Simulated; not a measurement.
## Symmetry broken, then relaxed in SiO$_{2}$

Computed with DFT PBE, scalar-relativistic, plane waves, PAW. Settings: plane waves to 420 eV, k-mesh 6×6×8 (Γ-centred), Gaussian smearing 0.05 eV. No spin polarisation. Energies are free energies at this smearing, counted from the undisturbed cell; pressure is positive in compression.

The undisturbed cell (relaxed at this level; this rutile-type form isn't the usual structure):

```
Si O
1.0
     4.23612    0.00000    0.00000
     0.00000    4.23612    0.00000
     0.00000    0.00000    2.69048
Si O
2 4
Cartesian
  2.1181 2.1181 1.3452
  0.0000 0.0000 0.0000
  2.9357 2.9357 0.0000
  0.8176 3.4185 1.3452
  1.3004 1.3004 0.0000
  3.4185 0.8176 1.3452
```

The atoms are displaced (Å, in the unstrained cell):

```
atom ux uy uz
 Si1   0.000  -0.002   0.001
 Si2   0.001   0.001  -0.001
  O3  -0.007  -0.021   0.001
  O4  -0.001   0.002   0.004
  O5   0.009   0.017  -0.008
  O6  -0.002   0.003   0.003
```

The cell is strained by (0.0175, 0.0383, -0.0557, -0.0905, -0.2736, -0.0033) (xx, yy, zz, yz, xz, xy; engineering shear). Cell and atoms are then relaxed.

Problem. Does the relaxation return to the undisturbed structure?

Solution. Yes (up to a choice of domain or origin): same space group and volume, and an energy 0.0 meV/atom from it. The disturbance itself cost 625.3 meV/atom. The final space group reads P4_2/mnm (tolerance 0.05 Å) and the volume changes by 0.00 %.

Final structure:

```
CELL_PARAMETERS angstrom
4.23597 0.00000 -0.00005
0.00000 4.23637 0.00000
-0.00002 -0.00001 2.69043
ATOMIC_POSITIONS crystal
Si 0.50000 0.50000 0.50000
Si 0.00000 0.00000 0.00000
O 0.69304 0.69299 0.00000
O 0.19304 0.80701 0.50000
O 0.30696 0.30701 0.00000
O 0.80696 0.19299 0.50000
```

The relaxation, step by step (energy from the first step; small jumps at an unchanged geometry come where the plane waves are selected anew for the new cell):

| step | ΔE (meV/atom) | largest force component (eV/Å) | pressure (GPa) |
| --- | --- | --- | --- |
| 1 | 0.0 | 3.951 | 39.97 |
| 2 | -254.0 | 2.533 | 20.01 |
| 3 | -449.9 | 1.104 | 5.82 |
| 4 | -568.9 | 0.487 | 5.82 |
| 5 | -591.9 | 0.020 | -2.39 |
| 6 | -593.1 | 0.020 | -0.02 |
| 7 | -593.1 | 0.001 | -0.02 |
| 8 | -621.1 | 0.024 | 3.82 |
| 9 | -624.6 | 0.005 | 0.53 |
| 10 | -624.6 | 0.012 | 0.00 |
| 11 | -624.6 | 0.001 | 0.00 |
| 12 | -625.3 | 0.001 | 0.06 |
| 13 | -625.3 | 0.000 | 0.00 |
| 14 | -625.3 | 0.000 | 0.00 |

Wall-clock times with 6 atoms in the input, where recorded: PBE single point (2 runs), 3.5 to 14 s each; PBE cell relaxation, 4.2 min. They ran on one thread of Arm Neoverse V2. Launch command: `dft run input.yaml --threads 1 --pin off --max-ram 2560MiB --backend cpu --events-out ev --progress --plain --runs-dir out`. Each time covers all that its run computed. The hosts were shared, so the times are rough. The program was a development build.
